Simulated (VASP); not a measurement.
## ZrS under changes of volume

One of the cells (18.450 Å³/atom); the others are scaled copies at fixed shape and fractional positions:

```
Zr S
1.0
     0.00000    2.64238    2.64238
     2.64238    0.00000    2.64238
     2.64238    2.64238    0.00000
Zr S
1 1
Direct
  0.00000 0.00000 0.00000
  0.50000 0.50000 0.50000
```

- Program: VASP 6.6.1
- Functional: PBE
- Potentials or basis: VASP PAW PBE potentials, release 64 (Zr_sv, S)
- Cutoff: 520 eV
- k mesh: 9 × 9 × 9
- Occupations: fermi-dirac, width 0.05 eV
- Spin: no spin polarisation

| volume (Å³/atom) | energy over the lowest point (meV/atom) | pressure (GPa) |
| --- | --- | --- |
| 17.003 | 18.60 | 7.4 |
| 17.364 | 5.73 | 4.0 |
| 17.726 | 0.00 | 1.0 |
| 18.450 | ? | ? |
| 18.811 | 18.51 | -6.2 |
| 19.173 | 34.55 | -8.1 |

Question: What does the run at 18.450 Å³/atom give?

Answer: Energy over the lowest point 7.01 meV/atom; pressure -4.0 GPa.

Worked out: A Birch-Murnaghan fit of order 3 (a polynomial in V^(-2/3)) to the other rows has its minimum at 17.87 Å³/atom with B0 = V·E''(V) = 134 GPa and B' = 4.6. It gives 7.06 meV/atom at 18.450 Å³/atom, against the run's 7.01, and -dE/dV = -4.0 GPa, against -4.0.

Energies are extrapolated to zero smearing.

Time and hardware: 6 timed runs behind this (PBE equation of state; inputs of 2 atoms) took 16 to 18 s of wall time each (median 17 s), on one MPI rank of Intel Xeon Platinum 8488C (Sapphire Rapids). Launch command: `mpirun -np 1 vasp_std > vasp.out`. The hosts were shared, so the times are rough.
